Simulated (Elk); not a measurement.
Ag: interstitial charge as volume per atom varies

Results calculated with Elk 11.2.3 patched, not measured. All-electron APW+lo DFT of a crystal at fixed atoms; charges and moments inside the muffin-tin spheres and between them, moments signed along the start.

Cell of the first row (space group Fm-3m, No. 225):
```
cell vectors (Å)
   0.0000     2.0014     2.0014
   2.0014     0.0000     2.0014
   2.0014     2.0014     0.0000
atoms (fractions of the cell vectors)
Ag  0.00000  0.00000  0.00000
```

Settings of every row: method all-electron APW+lo; functional PBE; relativity scalar; k mesh 14x14x14; filling fermi-dirac; smearing width 0.0816 eV; radius times cutoff 8; density cutoff 16 1/bohr; wave l max 10; potential l max 7; inner l max 3; radial mesh scale 2; empty states per atom 8; radial step 4; loop limit 120; point nuclei yes; added local orbitals none.

Atom:
```csv
element,start moment (sign of the seed field),sphere radius (Å)
Ag,0,1.3335
```

```csv
row,volume per atom (Å³),interstitial charge (electrons)
1,16.033,1.1229
2,16.042,1.1236
3,16.375,1.1491
4,16.545,1.1614
5,16.716,1.1731
6,17.057,1.1954
7,17.227,1.2058
8,17.398,1.2159
9,17.569,1.2256
10,17.739,?
11,18.08,1.2522
```

Question: what interstitial charge should row 10 give?

Worked fit of interstitial charge. Take t = volume per atom − 17, in Å³. The shown rows have t = -0.967, -0.958, -0.625, -0.455, -0.284, 0.057, 0.227, 0.398, 0.569, 1.08. Least squares give interstitial charge = 1.19179 + 0.063889 × t − 0.007481 × t² electrons; a straight line predicts inner rows, each left out in turn, worse (root mean square 0.0028 against 0.00017 electrons). The rows lie off it by -0.0001, -0.0001, 0.0002, 0.0002, 0.0001, 0.0000, -0.0001, -0.0001, -0.0001, 0.0001. The withheld row has t = 0.739, so the fit gives 1.19179 + 0.063889 × (0.739) − 0.007481 × (0.739)² = 1.2349 electrons.

The calculation gave 1.2347 electrons. The fit lies 0.0002 electrons (0.15 % of the column's range) above it; its largest miss of a shown row is 0.0002 electrons.

Time and hardware: 10 timed runs behind this took 14 to 27 s of wall time each (median 24 s), on one thread of Arm Neoverse N1 or Arm Neoverse V2 (where recorded). Launch command of the longest: `OMP_NUM_THREADS=1 elk`. Some hosts were shared, so the times are rough.
